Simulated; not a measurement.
Input, command and steps of a relaxation.

```yaml
crystal:
  lattice:
    - [2.8927953277, 0.0, 0.0]
    - [0.0, 2.8927953277, 0.0]
    - [0.0, 0.0, 2.8927953277]
  atoms:
    - { symbol: Mg, position: [0.5, 0.5, 0.5] }
    - { symbol: Au, position: [0.0, 0.0, 0.0] }
basis:
  ecutwfc: 420
kpoints:
  mp_grid: { grid: [14, 14, 14] }
hamiltonian:
  xc: pbesol
scf:
  occupations: { method: gaussian, width: 0.1 }
output:
  forces: true
  stress: true
  eigenvalues: true
relax:
  adjacent_minimum: "off"
  f_tol: 0.008
  max_steps: 50
  cell: { stress_tol: 0.08, p_target: 90.0 }
```

```bash
dft run input.yaml --threads 1 --pin off --max-ram 2560MiB --backend cpu --events-out ev --progress --plain --runs-dir out
```

Level of theory: DFT PBEsol, scalar-relativistic, plane waves, PAW.

Of 5 frames 5 are shown, positions in Å and forces in eV/Å; the SCF threshold varies from step to step. Steps run on the plane waves of an earlier cell, with a Pulay correction in the pressure. The basis is chosen afresh for the last frame, the zero of the energies, and at times for earlier ones too; energy and pressure step there, also at an unchanged geometry. The relaxation lowers the enthalpy F + PV at the target pressure, so the free energy itself can rise.

```xyz
2
Lattice="2.8928 0.0000 0.0000 0.0000 2.8928 0.0000 0.0000 0.0000 2.8928" Properties=species:S:1:pos:R:3:forces:R:3 pbc="T T T" step=1 free_energy_over_end_meV_per_atom=-175.54 pressure_GPa=77.99
Mg    1.4464    1.4464    1.4464    0.0000    0.0000    0.0000
Au    0.0000    0.0000    0.0000    0.0000    0.0000    0.0000
2
Lattice="2.8480 0.0000 0.0000 0.0000 2.8480 0.0000 0.0000 0.0000 2.8480" Properties=species:S:1:pos:R:3:forces:R:3 pbc="T T T" step=2 free_energy_over_end_meV_per_atom=128.14 pressure_GPa=98.69
Mg    1.4240    1.4240    1.4240    0.0000    0.0000    0.0000
Au    0.0000    0.0000    0.0000    0.0000    0.0000    0.0000
2
Lattice="2.8665 0.0000 0.0000 0.0000 2.8665 0.0000 0.0000 0.0000 2.8665" Properties=species:S:1:pos:R:3:forces:R:3 pbc="T T T" step=3 free_energy_over_end_meV_per_atom=-4.63 pressure_GPa=89.69
Mg    1.4332    1.4332    1.4332    0.0000    0.0000    0.0000
Au    0.0000    0.0000    0.0000    0.0000    0.0000    0.0000
2
Lattice="2.8658 0.0000 0.0000 0.0000 2.8658 0.0000 0.0000 0.0000 2.8658" Properties=species:S:1:pos:R:3:forces:R:3 pbc="T T T" step=4 free_energy_over_end_meV_per_atom=-0.13 pressure_GPa=89.99
Mg    1.4329    1.4329    1.4329    0.0000    0.0000    0.0000
Au    0.0000    0.0000    0.0000    0.0000    0.0000    0.0000
2
Lattice="2.8658 0.0000 0.0000 0.0000 2.8658 0.0000 0.0000 0.0000 2.8658" Properties=species:S:1:pos:R:3:forces:R:3 pbc="T T T" step=5 free_energy_over_end_meV_per_atom=0.00 pressure_GPa=89.99
Mg    1.4329    1.4329    1.4329    0.0000    0.0000    0.0000
Au    0.0000    0.0000    0.0000    0.0000    0.0000    0.0000
```

The run took 14 s on 1 thread of Arm Neoverse V1, with other jobs on the host, peak memory 0.34 GiB.

Spin–orbit coupling is left out, which can shift energies with elements as heavy as these.